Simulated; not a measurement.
Theory: DFT PBE, scalar-relativistic, plane waves, PAW.

Settings: cutoff 420 eV, Γ-centred mesh 12×12×4 on the computed 4-atom cell, Gaussian smearing of 0.10 eV; no spin polarisation.

```
Sr Mg
1.0
     4.32069    0.00000    0.00000
    -2.16034    3.74183    0.00000
     0.00000    0.00000   12.89080
Sr Mg
3 1
Direct
  0.66667 0.33333 0.00000
  0.00000 0.00000 0.26759
  0.00000 0.00000 0.73241
  0.66667 0.33333 0.50000
```

(1) Is this geometry at equilibrium? Which atom feels the largest force?

(2) Give all forces and the stress.

Answers

(1) It isn't. Atom 2 (Sr) feels (0.00, 0.00, 0.30) eV/Å, 0.297 eV/Å in size, and symmetry-related atoms feel the same size.

(2)
```json
{"atom": "Sr1", "Fx": "0.000", "Fy": "0.000", "Fz": "0.000"}
{"atom": "Sr2", "Fx": "0.000", "Fy": "0.000", "Fz": "0.297"}
{"atom": "Sr3", "Fx": "0.000", "Fy": "0.000", "Fz": "-0.297"}
{"atom": "Mg4", "Fx": "0.000", "Fy": "0.000", "Fz": "0.000"}
```
Stress (GPa, compression positive):
```
-1.09  0.00  0.00
 0.00 -1.09  0.00
 0.00  0.00 -1.09
```

The PBE single point behind this (4 atoms in its input) took 37 s of wall time on one thread (processor not recorded). The program was a development build.
